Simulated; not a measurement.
## Structures of Ba₂N: which is lowest?

Plane-wave DFT with scalar-relativistic PAW potentials, cutoff 420 eV, Γ-centred meshes chosen by cell and gap, Gaussian smearing with energies taken to zero width. Every cell was relaxed (cell and atoms) in a run of its own, within the symmetry of its start. Functional: PBE.

Relaxed structures (starts from databases or built by putting these elements on another compound's sites):
A. I4_1/amd, 6 atoms in the computed cell, a = 5.869 Å, c = 12.022 Å; sites (symmetry × multiplicity) Ba 2mm. × 8, N -4m2 × 4; start: built
B. Fm-3m, 3 atoms in the computed cell, a = 6.859 Å; sites (symmetry × multiplicity) Ba -43m × 8, N m-3m × 4; start: built
C. I4/mmm, 3 atoms in the computed cell, a = 3.505 Å, c = 15.143 Å; sites (symmetry × multiplicity) Ba 4mm × 4, N 4/mmm × 2; start: built
D. R-3m, 3 atoms in the computed cell, a = 4.021 Å, c = 22.802 Å; sites (symmetry × multiplicity) Ba 3m × 6, N -3m × 3; start: database

Rank them by energy. Could pressure change the order?

| structure | group | E − E(lowest) (meV/atom) | V (Å³/atom) | gap on mesh (eV) |
| --- | --- | --- | --- | --- |
| D | R-3m | 0.0 | 35.47 | 0.00 |
| A | I4_1/amd | 105 | 34.51 | 0.00 |
| C | I4/mmm | 308 | 31.01 | 0.00 |
| B | Fm-3m | 384 | 26.89 | 0.00 |

D is lowest, 105 meV/atom under A. B is denser by 8.58 Å³/atom, so pressure favours it: ΔE/ΔV, with ΔE in eV and 1 eV/Å³ = 160.2 GPa, gives about 7 GPa for equal enthalpy if both cells were rigid, a rough figure since the two compress differently. Other structures may lie lower than all of these, and vibrations aren't counted.

Spin-orbit coupling is left out, which matters for the bands of heavy elements. Spin polarisation was left out, and a magnetic state may lie lower.

Time and hardware: 4 timed runs behind this (PBE cell relaxation; inputs of 3 to 6 atoms) needed 27 s to 4.9 min of wall time each, on one thread of Intel Xeon Platinum 8488C (Sapphire Rapids) or Intel Xeon at 2.7 GHz. Launch command: `dft run input.yaml --threads 1 --pin off --max-ram 2560MiB --backend cpu --events-out ev --progress --plain --runs-dir out`. The hosts were shared, and the program was a development build.
